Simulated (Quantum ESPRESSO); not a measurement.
**NbRu under changes of volume**

One of the cells (16.139 Å³/atom); the others are scaled copies at fixed shape and fractional positions:

```xyz
2
Lattice="3.1840 0.0000 0.0000 0.0000 3.1840 0.0000 0.0000 0.0000 3.1840" Properties=species:S:1:pos:R:3 pbc="T T T"
Ru    1.5920    1.5920    1.5920
Nb    0.0000    0.0000    0.0000
```

| Property | Result |
| --- | --- |
| Program | Quantum ESPRESSO 7.5 |
| Functional | r2SCAN |
| Potentials or basis | SG15 PBE 1.2 |
| Cutoff | 952 eV |
| Density cutoff | 3810 eV |
| k mesh | 6 × 6 × 6 |
| Occupations | fermi-dirac, width 0.05 eV |
| Spin | no spin polarisation |

| volume (Å³/atom) | energy over the lowest point (meV/atom) | pressure (GPa) |
| --- | --- | --- |
| 15.171 | 17.74 | 10.0 |
| 15.494 | ? | ? |
| 15.817 | 0.00 | -1.4 |
| 16.139 | 7.16 | -6.2 |
| 16.462 | 23.55 | -10.5 |
| 16.785 | 48.25 | -14.4 |
| 17.108 | 80.41 | -17.9 |

Problem. What does the run at 15.494 Å³/atom give?

Solution. Energy over the lowest point 3.18 meV/atom; pressure 4.0 GPa.

Worked out: A Birch-Murnaghan fit of order 3 (a polynomial in V^(-2/3)) to the other rows has its minimum at 15.75 Å³/atom with B0 = V·E''(V) = 255 GPa and B' = 4.3. It gives 3.13 meV/atom at 15.494 Å³/atom, against the run's 3.18, and -dE/dV = 4.3 GPa, against 4.0.

Energies are extrapolated to zero smearing.

Caveats: the potentials were made for another functional, which shifts forces and pressure.

Cost: 7 timed runs behind this (r2SCAN single point; inputs of 2 atoms) took 2.1 to 2.4 min of wall time each (median 2.2 min), on 2 MPI ranks of Arm Neoverse V2. Launch command: `OMP_NUM_THREADS=1 mpirun -n 2 pw.x -nk 2 -in pw.in > pw.out`. The hosts were shared with other jobs.
